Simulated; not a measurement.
# ScPt: a relaxation

Wanted: a converged relaxation for ScPt, and a check of what comes out. The structure is shown as the input types it.

Program: an electronic-structure code. Level of theory: Kohn-Sham DFT, with the functional, basis and potentials that each input names. These are calculated values, not measurements.

1 further run of the same task is left out (it didn't finish).

### Step 1. The starting structure

Symmetry: Pm-3m, No. 221, cubic system. The conventional cell has a = 3.270 Å, b = 3.270 Å, c = 3.270 Å, α = 90.00°, β = 90.00°, γ = 90.00°. Around Sc (site symmetry m-3m) lie 8 Pt at 2.83 Å. Pt (site symmetry m-3m) has 8 Sc at 2.83 Å as nearest neighbours.

Coordinates:

```xyz
2
Lattice="3.2700 0.0000 0.0000 0.0000 3.2700 0.0000 0.0000 0.0000 3.2700" Properties=species:S:1:pos:R:3 pbc="T T T"
Sc    1.6350    1.6350    1.6350
Pt    0.0000    0.0000    0.0000
```

### Step 2. Running it

input.yaml reads:

```yaml
crystal:
  lattice:
    - [3.27, 0.0, 0.0]
    - [0.0, 3.27, 0.0]
    - [0.0, 0.0, 3.27]
  atoms:
    - { symbol: Sc, position: [0.5, 0.5, 0.5] }
    - { symbol: Pt, position: [0.0, 0.0, 0.0] }
kpoints:
  mp_grid: { grid: [14, 14, 14] }
scf:
  occupations: { method: fermi_dirac, width: 0.08 }
  max_iter: 50
hamiltonian:
  xc: pbesol
  pseudopotentials: { kind: paw }
  hubbard: { sites: [{ species: Pt, l: d, u_eff: -5.0 }] }
relax:
  f_tol: 0.002
  max_steps: 80
  cell: {}
output:
  forces: true
  stress: true
```

Run with:

```bash
> dft run input.yaml --threads 1 --pin off --max-ram 2560MiB --backend cpu --events-out ev --progress --plain --runs-dir out
```

Q: Will this input give a usable result? If not, why, and what should change?

This run ends as converged. Convergence says nothing about whether the input makes sense.

Look at the input: hamiltonian.hubbard.sites is [{species: Pt, l: d, u_eff: -5.0}]. The Hubbard parameter is far from any physical value.

The test: delete hamiltonian.hubbard.sites.

Cost: of two timed runs behind this (inputs of 2 atoms), the shorter needed 12 s of wall time and the longer 26 s, on one thread of Arm Neoverse V2. Among them: PBEsol relaxation, 12 s. The hosts were shared, and the program was a development build.
